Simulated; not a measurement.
## Calculated electric field gradients for KAlH4

The cell is an entry of the Crystallography Open Database (COD; perhaps a calculated or model structure), ions relaxed with PBE at fixed cell.

```xyz
24
Lattice="9.0090 0.0000 0.0000 0.0000 5.7670 0.0000 0.0000 0.0000 7.3990" Properties=species:S:1:pos:R:3 pbc="T T T"
K     1.6073    1.4417    1.1921
K     2.8972    4.3252    4.8916
K     6.1118    1.4417    2.5074
K     7.4017    4.3252    6.2069
Al    5.0970    1.4417    6.0694
Al    8.4165    4.3252    2.3699
Al    0.5925    1.4417    5.0291
Al    3.9120    4.3252    1.3296
H     3.7861    5.6479    2.2933
H     0.7184    0.1191    5.9928
H     8.2906    3.0026    1.4062
H     5.2229    2.7644    5.1057
H     5.2229    0.1191    5.1057
H     8.2906    5.6479    1.4062
H     0.7184    2.7644    5.9928
H     3.7861    3.0026    2.2933
H     6.3405    1.4417    7.1278
H     7.1730    4.3252    3.4283
H     1.8360    1.4417    3.9707
H     2.6685    4.3252    0.2712
H     3.6424    1.4417    6.8078
H     0.8621    4.3252    3.1083
H     8.1469    1.4417    4.2907
H     5.3666    4.3252    0.5912
```

Sites (sets of like atoms) are named by element and the number of their first atom in this list.

Computed with an electronic-structure code: DFT, PBE, plane waves and PAW, scalar-relativistic, 420 eV cutoff, Γ-centred 3×5×4 k-points, Fermi–Dirac smearing 0.02 eV.

Conventions: |V_zz| ≥ |V_yy| ≥ |V_xx|, η = (V_xx − V_yy)/V_zz, C_Q = eQV_zz/h. Directions are in the Cartesian axes of the cell vectors above, for the atom listed; none is given where the gradient is under 0.02 or η is above 0.95.

```json
{"site": "K", "first atom": "1", "first shell": "10 H at 2.71–3.21 Å", "V_zz (10²¹ V/m²)": "0.56", "η": "0.75", "direction of V_zz (x, y, z)": "0.00 1.00 0.00"}
{"site": "Al", "first atom": "5", "first shell": "4 H at 1.63–1.64 Å", "V_zz (10²¹ V/m²)": "-0.49", "η": "0.48", "direction of V_zz (x, y, z)": "0.99 0.00 0.12"}
{"site": "H9", "first atom": "9", "first shell": "1 Al at 1.64 Å; also 3 K at 2.81–3.05 Å", "V_zz (10²¹ V/m²)": "0.83", "η": "0.04", "direction of V_zz (x, y, z)": "-0.06 0.81 0.58"}
{"site": "H17", "first atom": "17", "first shell": "1 Al at 1.63 Å; also 3 K at 2.79–3.21 Å", "V_zz (10²¹ V/m²)": "0.88", "η": "0.03", "direction of V_zz (x, y, z)": "0.74 0.00 0.67"}
{"site": "H21", "first atom": "21", "first shell": "1 Al at 1.63 Å; also 1 K at 2.71 Å", "V_zz (10²¹ V/m²)": "0.97", "η": "0.01", "direction of V_zz (x, y, z)": "0.88 0.00 -0.47"}
```

At H9, H17 and H21 V_zz points along its bond to Al (within 2°) in each case.

A run of the calculation behind this (24 atoms in its input) took 60 s of wall time on one thread of Arm Neoverse V1. The command was `dft run input.yaml --threads 1 --pin off --max-ram 2560MiB --backend cpu --events-out ev --progress --plain --runs-dir out`. The host was shared, so the time is rough. The program was a development build.
